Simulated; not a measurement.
Which element took the place of K in K$_{2}$Te?

```
K Te
1.0
     0.00000    4.05565    4.05565
     4.05565    0.00000    4.05565
     4.05565    4.05565    0.00000
K Te
2 1
Direct
  0.25000 0.25000 0.25000
  0.75000 0.75000 0.75000
  0.00000 0.00000 0.00000
```

Computed with plane-wave PAW DFT: PBE, 420 eV cutoff, 6×6×6 Γ-centred mesh, fermi-dirac occupations of width 0.016 eV. Spin: none. Single points at fixed atoms.

Every K was replaced by another element on the same fractional sites, and the cell was resized from 44.47 to 32.61 Å³ an atom (6×6×6 Γ-centred mesh, fermi-dirac occupations of width 0.100 eV).

The runs give:

| quantity | K$_{2}$Te | the new compound |
| --- | --- | --- |
| gap on the mesh (eV) | 2.24 | 2.05 |
| pressure (GPa) | 0.6 | 0.1 |
| formation energy (eV/atom) | -1.032 | -0.940 |

Mean Bader charges in e: the swapped site +0.75 → +0.80; Te -1.50 → -1.60.

Q: Which of these is the best guess for the element put in?
A. Mg
B. Na
C. Al
D. Cs

A: B. The compound is Na$_{2}$Te. Its Na site carries +0.80 e; Na has 1 outer electron, a Pauling electronegativity of 0.93 and a covalent radius of 1.66 Å, against 1, 0.82 and 2.03 Å for K. Cs has 1, 0.79 and 2.44 Å; Mg has 2, 1.31 and 1.41 Å; Al has 3, 1.61 and 1.21 Å. Charge, size and the count of electrons narrow the choice, and this is the element that was used.

Origins: K2Te, a database entry at a slightly scaled volume; Na2Te, a database entry at a slightly scaled volume.

Caveats: atoms and cells are not relaxed; no spin-orbit coupling, which can shift gaps by tenths of an eV; pressure is positive in compression; a dash marks a value that doesn't apply or isn't given.

Of two timed runs behind this (inputs of 3 atoms), the shorter needed 13 s of wall time and the longer 36 s, on one thread (processor not recorded). The program was a development build.
